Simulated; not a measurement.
Wanted: the native input for a run.

```
Task                : single point
Functional          : PBE
Potentials or basis : built-in PAW
Cutoff              : 420 eV (not typed: the program's choice for these potentials)
k mesh              : 13 × 13 × 13
Occupations         : fermi-dirac, width 0.05 eV
Spin                : no spin polarisation
```

Fe:

```xyz
1
Lattice="0.0247 1.7403 1.7688 1.7694 0.0076 1.7859 1.7913 1.7793 -0.0143" Properties=species:S:1:pos:R:3 pbc="T T T"
Fe    0.0000    0.0000    0.0000
```

This isn't the form of Fe at room conditions, which is bcc.

The cell isn't the ideal one: cell sheared at random, sigma 0.01, atoms nudged by 0.01 Å.

One way to write it, as run:

input.yaml

```yaml
crystal:
  lattice:
    - [0.02466418, 1.74031518, 1.7688144]
    - [1.76939145, 0.00757973, 1.78589885]
    - [1.79126234, 1.77927053, -0.01429116]
  atoms:
    - { symbol: Fe, position: [0.0, 0.0, 0.0] }
hamiltonian:
  xc: pbe
  pseudopotentials: { kind: paw }
kpoints:
  mp_grid: { grid: [13, 13, 13] }
scf:
  occupations: { method: fermi_dirac, width: 0.05 }
output:
  forces: true
  stress: true
  eigenvalues: true
  write_density: true
  write_potential: true
  elf: true
  volumetric_format: npy
```

Potentials or basis: built-in PAW.

Launch:

```sh
$ dft run input.yaml --threads 2 --pin off --max-ram 5632MiB --backend cpu --events-out ev --progress --plain --runs-dir out
```

It gave:

The pressure is -18.1 GPa and the band gap on the k mesh is none (metal or under the smearing width).

Caveat: the run has no spin polarisation.

Run time: 2.4 s on 2 threads of AMD EPYC 9B45 (Zen 5), with other jobs on the host, peak memory 0.52 GiB.
